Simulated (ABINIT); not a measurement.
# CuO (Tenorite) (Cc) in ABINIT: single point with LDA

Aim: the single point of CuO (Tenorite) with LDA.

Program: ABINIT 10.8.3 (patched build). These are calculated values, not measurements. Logs are shortened: lines on timing, memory, paths and dates and some standing lists are left out, and cuts for length are marked. The log counts tension as positive stress, the text compression.

## Step 1: Starting point

Symmetry: Cc, No. 9, monoclinic system. Conventional cell: a = 4.689 Å, b = 3.427 Å, c = 5.132 Å, α = 90.00°, β = 99.65°, γ = 90.00°. Cu (site symmetry 1) is surrounded by 4 O at 1.91 to 2.02 Å. Around O (site symmetry 1) lie 4 Cu at 1.91 to 2.02 Å.

## Step 2: Single point, LDA

run.abi

```
pp_dirpath "./"
pseudos "Cu.upf, O.upf"

acell 5.4877344662 5.4877344662 9.6982634442
rprim
     0.8073908068    -0.5900170210     0.0000000000
     0.8073908068     0.5900170210     0.0000000000
    -0.1676807457     0.0000000000     0.9858413501
ntypat 2
znucl 29 8
natom 4
typat 1 1 2 2
xred
     0.4968000000     0.0032000000     0.5000000000
     0.0032000000     0.4968000000     0.0000000000
     0.4056000000     0.5714000000     0.7537000000
     0.5714000000     0.4056000000     0.2537000000
chkprim 0
chksymtnons 0
tolsym 1.0e-6

ecut 46.0

kptopt 1
ngkpt 8 8 4
nshiftk 1
shiftk 0.0 0.0 0.0

ixc 7

nband 30
occopt 3
tsmear 0.05 eV

nstep 100
tolvrs 1.0e-10

iomode 3
prtwf 0
prtden 0
prteig 0
prtebands 0
enunit 1
```

Potentials or basis: PseudoDojo NC SR LDA v0.4.1 standard.

Command:

```sh
$ mpirun --bind-to none -np 4 abinit run.abi > log 2>&1
```

run.abo:

```text
.Version 10.8.3 of ABINIT
 Symmetries : space group Cc (#  9); Bravais mC (1-face-center monocl.)
================================================================================
 Values of the parameters that define the memory need of the present run
     intxc =       0    ionmov =       0      iscf =       7    lmnmax =       6
     lnmax =       6     mgfft =      60  mpssoang =       3    mqgrid =    3001
     natom =       4  nloc_mem =       1    nspden =       1   nspinor =       1
    nsppol =       1      nsym =       2    n1xccc =    2501    ntypat =       2
    occopt =       3   xclevel =       1
       mpw =        4107          nfft =       77760          nkpt =          78
================================================================================
================================================================================

--------------------------------------------------------------------------------
------------- Echo of variables that govern the present computation ------------
--------------------------------------------------------------------------------
 -outvars: echo values of preprocessed input variables --------
            acell      5.4877344662E+00  5.4877344662E+00  9.6982634442E+00 Bohr
              amu      6.35460000E+01  1.59994000E+01
          chkprim           0
      chksymtnons           0
             ecut      4.60000000E+01 Hartree
           enunit           1
                       outvar_i_n : Printing only first  50 k-points.
              ixc           7
                       outvar_i_n : Printing only first  50 k-points.
         kptrlatt        8    0    0      0    8    0      0    0    4
          kptrlen      3.87930538E+01
            natom           4
            nband          30
            ngfft          36      36      60
             nkpt          78
            nstep         100
             nsym           2
           ntypat           2
                       prtocc : prtvol=0, do not print more k-points.
           occopt           3
           prtden           0
        prtebands           0
           prteig           0
            prtwf           0
            rprim      8.0739080680E-01 -5.9001702100E-01  0.0000000000E+00
                       8.0739080680E-01  5.9001702100E-01  0.0000000000E+00
                      -1.6768074570E-01  0.0000000000E+00  9.8584135010E-01
          spgroup           9
           tolsym      1.00000000E-06
           tolvrs      1.00000000E-10
           tsmear      1.83746611E-03 Hartree
            typat      1  1  2  2
                       outvars : Printing only first  50 k-points.
           xangst      7.4204782201E-01 -8.4573423939E-01  2.5297181947E+00
                       1.1723249992E+00  8.4573423939E-01  0.0000000000E+00
                       1.6421232316E+00  2.8408171979E-01  3.8132972067E+00
                       2.0724004088E+00 -2.8408171979E-01  1.2835790120E+00
            xcart      1.4022671559E+00 -1.5982060877E+00  4.7804745637E+00
                       2.2153731791E+00  1.5982060877E+00  0.0000000000E+00
                       3.1031631726E+00  5.3683664779E-01  7.2060873574E+00
                       3.9162691958E+00 -5.3683664779E-01  2.4256127936E+00
             xred      4.9680000000E-01  3.2000000000E-03  5.0000000000E-01
                       3.2000000000E-03  4.9680000000E-01  0.0000000000E+00
                       4.0560000000E-01  5.7140000000E-01  7.5370000000E-01
                       5.7140000000E-01  4.0560000000E-01  2.5370000000E-01
            znucl       29.00000    8.00000

================================================================================

 chkinp: Checking input parameters for consistency.

================================================================================
== DATASET  1 ==================================================================

--- !DatasetInfo
iteration_state: {dtset: 1, }
dimensions: {natom: 4, nkpt: 78, mband: 30, nsppol: 1, nspinor: 1, nspden: 1, mpw: 4107, }
cutoff_energies: {ecut:  46.0, pawecutdg:  -1.0, }
electrons: {nelect:   5.00000000E+01, charge:   0.00000000E+00, occopt:   3.00000000E+00, tsmear:   1.83746611E-03, }
meta: {optdriver: 0, ionmov: 0, optcell: 0, iscf: 7, paral_kgb: 0, }
...

 Exchange-correlation functional for the present dataset will be:
  LDA: Perdew-Wang 92 LSD fit to Ceperley-Alder data - ixc=7
  J.P.Perdew and Y.Wang, PRB 45, 13244 (1992)

 Real(R)+Recip(G) space primitive vectors, cartesian coordinates (Bohr,Bohr^-1):
 R(1)=  4.4307464 -3.2378567  0.0000000  G(1)=  0.1128478 -0.1544231  0.0191942
 R(2)=  4.4307464  3.2378567  0.0000000  G(2)=  0.1128478  0.1544231  0.0191942
 R(3)= -1.6262120  0.0000000  9.5609491  G(3)=  0.0000000  0.0000000  0.1045921
 Unit cell volume ucvol=  2.7432508E+02 bohr^3
 Angles (23,13,12)=  9.77808191E+01  9.77808191E+01  7.23164321E+01 degrees

 getcut: wavevector=  0.0000  0.0000  0.0000  ngfft=  36  36  60
         ecut(hartree)=     46.000   => boxcut(ratio)=   2.02684

--- Pseudopotential description ------------------------------------------------
- pspini: atom type   1  psp file is ./Cu.upf
12 -1012 2 -1 1456                            pspcod,pspxc,lmax,lloc,mmax
     nproj     2     2     2

- pspini: atom type   2  psp file is ./O.upf
12 -1012 2 -1 926                             pspcod,pspxc,lmax,lloc,mmax
     nproj     2     2     1

   2.80337042E+03                                ecore*ucvol(ha*bohr**3)
--------------------------------------------------------------------------------

================================================================================

--- !BeginCycle
iteration_state: {dtset: 1, }
solver: {iscf: 7, nstep: 100, nline: 4, wfoptalg: 0, }
tolerances: {tolvrs: 1.00E-10, }
...

     iter   Etot(hartree)      deltaE(h)  residm     vres2
 ETOT  1  -408.83532508156    -4.088E+02 4.621E-01 7.398E+03
 ETOT  2  -406.68468829235     2.151E+00 1.336E-01 2.351E+04
 ETOT  3  -411.52479446624    -4.840E+00 7.089E-02 1.318E+03
 ETOT  4  -411.73559732416    -2.108E-01 8.428E-02 5.288E+02
 ETOT  5  -411.82806336388    -9.247E-02 8.191E-03 1.297E+02
 ETOT  6  -411.85877878405    -3.072E-02 2.527E-03 2.865E+00
 ETOT  7  -411.85941222572    -6.334E-04 1.200E-03 4.067E-01
 ETOT  8  -411.85952210510    -1.099E-04 4.147E-04 3.553E-04
 ETOT  9  -411.85952183494     2.702E-07 3.895E-04 1.791E-03
 ETOT 10  -411.85952228396    -4.490E-07 1.862E-04 8.594E-07
 ETOT 11  -411.85952228447    -5.106E-10 2.016E-04 1.044E-07
 ETOT 12  -411.85952228449    -2.683E-11 1.262E-04 1.023E-09
 ETOT 13  -411.85952228449     1.592E-12 1.272E-04 4.221E-11

 At SCF step   13       vres2   =  4.22E-11 < tolvrs=  1.00E-10 =>converged.

 Cartesian components of stress tensor (hartree/bohr^3)
  sigma(1 1)=  3.63110698E-04  sigma(3 2)=  0.00000000E+00
  sigma(2 2)=  1.99681715E-04  sigma(3 1)=  4.69006454E-06
  sigma(3 3)=  4.21897520E-04  sigma(2 1)=  0.00000000E+00

--- !ResultsGS
iteration_state: {dtset: 1, }
comment   : Summary of ground state results
lattice_vectors:
- [  4.4307464,  -3.2378567,   0.0000000, ]
- [  4.4307464,   3.2378567,   0.0000000, ]
- [ -1.6262120,   0.0000000,   9.5609491, ]
lattice_lengths: [   5.48773,    5.48773,    9.69826, ]
lattice_angles: [ 97.781,  97.781,  72.316, ] # degrees, (23, 13, 12)
lattice_volume:   2.7432508E+02
convergence: {deltae:  1.592E-12, res2:  4.221E-11, residm:  1.272E-04, diffor: null, }
etotal    :  -4.11859522E+02
entropy   :   0.00000000E+00
fermie    :   2.40206382E-01
cartesian_stress_tensor: # hartree/bohr^3
- [  3.63110698E-04,   0.00000000E+00,   4.69006454E-06, ]
- [  0.00000000E+00,   1.99681715E-04,   0.00000000E+00, ]
- [  4.69006454E-06,   0.00000000E+00,   4.21897520E-04, ]
pressure_GPa:  -9.6569E+00
xred      :
- [  4.9680E-01,   3.2000E-03,   5.0000E-01, Cu]
- [  3.2000E-03,   4.9680E-01,   0.0000E+00, Cu]
- [  4.0560E-01,   5.7140E-01,   7.5370E-01,  O]
- [  5.7140E-01,   4.0560E-01,   2.5370E-01,  O]
cartesian_forces: # hartree/bohr
- [ -1.10274809E-02,  -5.75292568E-03,   4.13380758E-03, ]
- [ -1.10274809E-02,   5.75292568E-03,   4.13380758E-03, ]
- [  1.10274809E-02,  -1.04667443E-02,  -4.13380758E-03, ]
- [  1.10274809E-02,   1.04667443E-02,  -4.13380758E-03, ]
force_length_stats: {min:   1.31068629E-02, max:   1.57558382E-02, mean:   1.44313505E-02, }
...

 Integrated electronic density in atomic spheres:
 ------------------------------------------------
 Atom  Sphere_radius  Integrated_density
    1        2.00000         17.30378723
    2        2.00000         17.30378723
    3        2.00000          6.16876170
    4        2.00000          6.16876170
================================================================================

 ----iterations are completed or convergence reached----

 Mean square residual over all n,k,spin=   83.087E-09; max=  12.722E-05
 reduced coordinates (array xred) for    4 atoms
       0.496800000000      0.003200000000      0.500000000000
       0.003200000000      0.496800000000      0.000000000000
       0.405600000000      0.571400000000      0.753700000000
       0.571400000000      0.405600000000      0.253700000000
 rms dE/dt=  5.6484E-02; max dE/dt=  6.7487E-02; dE/dt below (all hartree)
    1       0.030232793343      0.067487091720     -0.057458053749
    2       0.067487091720      0.030232793343     -0.057458053749
    3      -0.082749817860     -0.014970180711      0.057454238801
    4      -0.014970180711     -0.082749817860      0.057454238801

 cartesian coordinates (angstrom) at end:
    1      0.74204782201009    -0.84573423938773     2.52971819471002
    2      1.17232499922203     0.84573423938773     0.00000000000000
    3      1.64212323155057     0.28408171979434     3.81329720670589
    4      2.07240040876251    -0.28408171979434     1.28357901199587

 cartesian forces (hartree/bohr) at end:
    1     -0.01102748091597    -0.00575292567710     0.00413380757938
    2     -0.01102748091597     0.00575292567710     0.00413380757938
    3      0.01102748091597    -0.01046674429323    -0.00413380757938
    4      0.01102748091597     0.01046674429323    -0.00413380757938
 frms,max,avg= 8.3669617E-03 1.1027481E-02   6.405E-09  0.000E+00  2.006E-07 h/b

 cartesian forces (eV/Angstrom) at end:
    1     -0.56705586813951    -0.29582733255468     0.21256893242511
    2     -0.56705586813951     0.29582733255468     0.21256893242511
    3      0.56705586813951    -0.53822163166869    -0.21256893242511
    4      0.56705586813951     0.53822163166869    -0.21256893242511
 frms,max,avg= 4.3024647E-01 5.6705587E-01   3.293E-07  0.000E+00  1.032E-05 e/A
 length scales=  5.487734466200  5.487734466200  9.698263444200 bohr
              =  2.903984017030  2.903984017030  5.132099996523 angstroms
 Fermi (or HOMO) energy (eV) =   6.53635   Average Vxc (eV)= -12.88339
 Eigenvalues (   eV  ) for nkpt=  78  k points:
 kpt#   1, nband= 30, wtk=  0.00391, kpt=  0.0000  0.0000  0.0000 (reduced coord)
-105.17143 -105.17072  -63.18664  -63.18663  -63.15090  -63.14184  -62.73509  -62.73464
 -13.11626  -11.72346   -1.71706    0.91461    1.29600    3.16097    3.22778    3.30422
   3.52442    3.79394    3.85737    4.07508    4.27202    4.39743    4.47438    4.96520
   6.75713    7.44081    8.20790   12.44852   14.50804   19.63665
 prteigrs : prtvol=0 or 1, do not print more k-points.

--- !EnergyTerms
iteration_state     : {dtset: 1, }
comment             : Components of total free energy in Hartree
kinetic             :  1.95800333831950E+02
hartree             :  1.35120719474543E+02
xc                  : -5.41854907137222E+01
Ewald energy        : -2.48309193655790E+02
psp_core            :  1.02191544816055E+01
local_psp           : -3.77987697480695E+02
non_local_psp       : -7.25167010581068E+01
internal            : -4.11858875120215E+02
'-kT*entropy'       : -6.47164278699325E-04
total_energy        : -4.11859522284493E+02
total_energy_eV     : -1.12072685399686E+04
band_energy         : -4.15033906708887E+01
...

 Cartesian components of stress tensor (hartree/bohr^3)
  sigma(1 1)=  3.63110698E-04  sigma(3 2)=  0.00000000E+00
  sigma(2 2)=  1.99681715E-04  sigma(3 1)=  4.69006454E-06
  sigma(3 3)=  4.21897520E-04  sigma(2 1)=  0.00000000E+00

-Cartesian components of stress tensor (GPa)         [Pressure= -9.6569E+00 GPa]
- sigma(1 1)=  1.06830856E+01  sigma(3 2)=  0.00000000E+00
- sigma(2 2)=  5.87483889E+00  sigma(3 1)=  1.37986463E-01
- sigma(3 3)=  1.24126536E+01  sigma(2 1)=  0.00000000E+00

== END DATASET(S) ==============================================================
================================================================================

 -outvars: echo values of variables after computation  --------
            acell      5.4877344662E+00  5.4877344662E+00  9.6982634442E+00 Bohr
           etotal     -4.1185952228E+02
            fcart     -1.1027480916E-02 -5.7529256771E-03  4.1338075794E-03
                      -1.1027480916E-02  5.7529256771E-03  4.1338075794E-03
                       1.1027480916E-02 -1.0466744293E-02 -4.1338075794E-03
                       1.1027480916E-02  1.0466744293E-02 -4.1338075794E-03
            rprim      8.0739080680E-01 -5.9001702100E-01  0.0000000000E+00
                       8.0739080680E-01  5.9001702100E-01  0.0000000000E+00
                      -1.6768074570E-01  0.0000000000E+00  9.8584135010E-01
           strten      3.6311069843E-04  1.9968171523E-04  4.2189751995E-04
                       0.0000000000E+00  4.6900645428E-06  0.0000000000E+00
           xangst      7.4204782201E-01 -8.4573423939E-01  2.5297181947E+00
                       1.1723249992E+00  8.4573423939E-01  0.0000000000E+00
                       1.6421232316E+00  2.8408171979E-01  3.8132972067E+00
                       2.0724004088E+00 -2.8408171979E-01  1.2835790120E+00
             xred      4.9680000000E-01  3.2000000000E-03  5.0000000000E-01
                       3.2000000000E-03  4.9680000000E-01  0.0000000000E+00
                       4.0560000000E-01  5.7140000000E-01  7.5370000000E-01
                       5.7140000000E-01  4.0560000000E-01  2.5370000000E-01
 Calculation completed.
```

Wall time 4.1 min (4 MPI ranks of Intel Xeon at 2.50GHz (Skylake/Cascade Lake), shared host); peak memory 0.44 GiB.

What came out:

```yaml
Free_energy: -11207.2685 eV
Pressure: -9.7 GPa
Largest_force: 0.810 eV/Å
Band_gap_on_the_k_mesh: none (metal or under the smearing width)
Valence_electrons_inside_the_program's_atomic_spheres: Cu 17.30; O 6.17
```

Forces in eV/Å, atoms in the order of the input:
```
Cu  -0.567 -0.296  0.213
Cu  -0.567  0.296  0.213
O    0.567 -0.538 -0.213
O    0.567  0.538 -0.213
```

Caveat: the run has no spin polarisation; semilocal functionals often make such compounds metallic where correlation or magnetic order opens a gap, which also shifts bond lengths.
